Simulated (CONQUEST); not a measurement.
Crystal: LaIr2.

```
Ir La
1.0
     5.43482    0.00000    0.00000
     0.00000    5.43482    0.00000
     0.00000    0.00000    7.68600
Ir La
8 4
Cartesian
  0.0000 1.3587 6.7252
  2.7174 4.0761 2.8822
  1.3587 2.7174 4.8037
  4.0761 0.0000 0.9607
  0.0000 4.0761 6.7252
  2.7174 1.3587 2.8822
  1.3587 0.0000 0.9607
  4.0761 2.7174 4.8037
  0.0000 2.7174 1.9215
  2.7174 0.0000 5.7645
  0.0000 0.0000 3.8430
  2.7174 2.7174 0.0000
```

| Item | Value |
| --- | --- |
| Program | CONQUEST 1.3 |
| Task | single point |
| Functional | PBE |
| Potentials or basis | PseudoDojo NC PBE, DZP, grid cutoff 120 Ha |
| k mesh | 5 × 5 × 4 |
| Occupations | fermi-dirac, width 0.05 eV |
| Spin | no spin polarisation |

On this cell: pressure 10.3 GPa; largest force zero by symmetry; band gap on the k mesh none (metal or under the smearing width).

The same run follows on a disturbed copy (atoms moved at random, drawn with an rms of 0.05 Å):

```
Ir La
1.0
     5.43482    0.00000    0.00000
     0.00000    5.43482    0.00000
     0.00000    0.00000    7.68600
Ir La
8 4
Direct
  0.01980 0.25503 0.87856
  0.51980 0.75502 0.37856
  0.24542 0.49577 0.63034
  0.74542 0.99577 0.13034
  0.49259 0.24767 0.37843
  0.99259 0.74767 0.87843
  0.25523 0.99563 0.12150
  0.75523 0.49563 0.62150
  0.49349 0.00728 0.75212
  0.99349 0.50728 0.25212
  0.00135 0.99764 0.49840
  0.50135 0.49764 0.99840
```

What does the disturbed cell give?

The energy (extrapolated to zero smearing) moves by +21.9 meV/atom; pressure 11.1 GPa; largest force 1.343 eV/Å; band gap on the k mesh none (metal or under the smearing width).

Forces in eV/Å, atoms in the order of the input:
```
Ir  -1.148 -0.582  0.383
Ir  -1.148 -0.582  0.383
Ir   0.754  0.522 -0.851
Ir   0.754  0.522 -0.851
Ir  -0.113  0.382 -0.100
Ir  -0.113  0.382 -0.100
Ir  -0.302  0.111  0.445
Ir  -0.302  0.111  0.445
La   0.678 -0.621 -0.202
La   0.678 -0.621 -0.202
La   0.136  0.182  0.308
La   0.136  0.182  0.308
```

Caveats: the box holds several primitive cells, so bands are folded and the points are those of the box's own zone; the basis of atomic orbitals isn't converged, which shifts pressures, moduli and gaps; the run breaks the cell's symmetry a little (some runs).

Cost: of two timed runs behind this (PBE single point), the shorter took 9.1 min of wall time and the longer 11 min, on one thread of Intel Xeon Platinum 8259CL (Skylake/Cascade Lake). Launch command: `OMP_NUM_THREADS=1 Conquest`. The hosts were shared, so the times are rough.
